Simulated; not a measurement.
Runs of the program on CoO. It takes space group R-3m (No. 166, trigonal). The conventional cell has a = 3.011 Å, b = 3.011 Å, c = 7.320 Å, α = 90.00°, β = 90.00°, γ = 120.00°. Co (site symmetry -3m) is surrounded by 6 O at 2.12 Å. O (site symmetry -3m) has 6 Co at 2.12 Å as nearest neighbours. The cell is a database's computed one.

```csv
task,level,cell,cutoff (eV),pressure (GPa),moment (μB)
band structure,r2SCAN,as given,363,0.3,3.00
band structure,PBE,as given,363,(a),(b)
band structure,PBEsol,as given,362,-9.2,2.94
band structure,PBEsol,strain_shear_xy = 0,362,-9.2,2.94
band structure,LDA,as given,362,-17.9,2.85
```

Alike in all rows: potentials or basis all-electron LAPW, scalar-relativistic; spin collinear, ferromagnetic start; k mesh 11 × 11 × 11; smearing fermi-dirac 0.05 eV; basis error allowed 0.001 eV/atom.

**Question.** Estimate the missing entries.

**Answer.** (a) -0.1; (b) 2.90.

Caveats: a cell with one magnetic atom can't hold antiferromagnetic order, which such compounds often take.

Timing: 5 timed runs behind this (inputs of 2 atoms) took 27 to 56 s of wall time each (median 29 s), on 2 threads of Arm Neoverse V2. Among them: LDA band structure, 27 s; r2SCAN band structure, 56 s. The times give a sense of scale, and aren't a controlled comparison. The hosts were shared, and the program was a development build.
